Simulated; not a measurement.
Random displacements in CsGeCl3

All numbers below come from an electronic-structure code, DFT PBEsol, scalar-relativistic, plane waves, PAW. The runs took a 420 eV cutoff, a Γ-centred 6×6×6 mesh and Gaussian smearing (0.05 eV). Spin–orbit coupling is left out, which matters for the heavy elements here. No spin polarisation. Energies are free energies at this smearing, counted from the undisturbed cell; pressure is positive in compression.

The undisturbed cell (as given, not relaxed at this level, and it needn't be the usual structure):

```
Cs Ge Cl
1.0
     3.84682    2.22096    3.17830
    -3.84682    2.22096    3.17830
     0.00000   -4.44192    3.17830
Cs Ge Cl
1 1 3
Direct
  0.99840 0.99840 0.99840
  0.51553 0.51553 0.51553
  0.49671 0.49671 0.94864
  0.49671 0.94864 0.49671
  0.94864 0.49671 0.49671
```

The atoms are displaced (Å, in the unstrained cell):

```
atom ux uy uz
 Cs1  -0.382   0.139  -0.079
 Ge2  -0.178  -0.028  -0.138
 Cl3   0.242  -0.153   0.209
 Cl4   0.162  -0.090  -0.079
 Cl5   0.156   0.131   0.086
```

Strain (Voigt, engineering shear): (0.0080, 0.0074, -0.0520, 0.0333, 0.0137, 0.0282).

Problem. What are the energy change, the stress and the forces?

Solution. ΔE = 83.5 meV/atom; stress (xx, yy, zz, yz, xz, xy; compression positive) (2.38, -0.09, 1.45, 0.82, -2.37, -1.90) GPa; gap on the mesh 1.43 eV.
```
atom Fx (eV/Å) Fy Fz
 Cs1       0.31  -0.04   0.09
 Ge2       1.74  -1.07  -1.47
 Cl3      -0.41   0.09  -0.17
 Cl4      -1.76   1.02   1.37
 Cl5       0.11   0.01   0.18
```

Of two timed runs behind this (PBEsol single point; inputs of 5 atoms), the shorter took 13 s of wall time and the longer 39 s, on 2 threads (processor not recorded). Launch command: `dft run input.yaml --threads 2 --pin off --max-ram 2560MiB --backend cpu --events-out ev --progress --plain --runs-dir out`. The program was a development build.
